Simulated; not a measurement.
The system is Mn3GeC.

```xyz
5
Lattice="3.7934 0.0000 0.0000 0.0000 3.7934 0.0000 0.0000 0.0000 3.7934" Properties=species:S:1:pos:R:3 pbc="T T T"
Ge    0.0000    0.0000    0.0000
Mn    1.8967    1.8967    0.0000
Mn    0.0000    1.8967    1.8967
Mn    1.8967    0.0000    1.8967
C     1.8967    1.8967    1.8967
```

The cell comes from a database or a generator and needn't be the stable form of this composition.

```yaml
Program: an electronic-structure code
Task: single point
Functional: PBE
Potentials_or_basis: built-in PAW
Cutoff: "420 eV (not typed: the program's choice for these potentials)"
k_mesh: 7 × 7 × 7
Occupations: fermi-dirac, width 0.05 eV
Spin: collinear spin, ferromagnetic start
Starting_moments: "[0.0, 4.0, 4.0, 4.0, 0.0] μB"
```

On this cell: pressure -1.0 GPa; largest force zero by symmetry; net moment 2.90 μB per cell; site moments Ge -0.10; Mn +0.90; C -0.09 μB; band gap on the k mesh none (metal or under the smearing width).

The same run follows on a disturbed copy (atoms moved at random, drawn with an rms of 0.05 Å):

```xyz
5
Lattice="3.7934 0.0000 0.0000 0.0000 3.7934 0.0000 0.0000 0.0000 3.7934" Properties=species:S:1:pos:R:3 pbc="T T T"
Ge    0.0373    0.0529    0.0359
Mn    1.8435    1.8744   -0.0290
Mn    0.0072    1.9049    1.8824
Mn    1.8936    0.0358    1.8414
C     1.9298    1.8969    1.9810
```

Question: What changes?

Answer: The energy (extrapolated to zero smearing) moves by +31.4 meV/atom; pressure 0.4 GPa; largest force 2.015 eV/Å; net moment 2.84 μB per cell; site moments Ge -0.09; Mn +0.81, +0.90, +0.88; C -0.08 μB; band gap on the k mesh none (metal or under the smearing width).

Forces on the atoms (eV/Å):
```
Ge  -0.258 -0.289 -0.211
Mn   0.268  0.278  1.797
Mn   0.184  0.196  0.088
Mn   0.177 -0.794  0.211
C   -0.370  0.608 -1.885
```

Stress tensor (GPa, compression positive):
```
-0.34  0.51 -0.21
 0.51 -0.85  0.14
-0.21  0.14  2.48
```

Cost: of two timed runs behind this (PBE single point; inputs of 5 atoms), the shorter took 5 s of wall time and the longer 84 s, on 2 threads of Arm Neoverse V2. Launch command: `dft run input.yaml --threads 2 --pin off --max-ram 5120MiB --backend cpu --events-out ev --progress --plain --runs-dir out`. The hosts were shared, and the program was a development build.
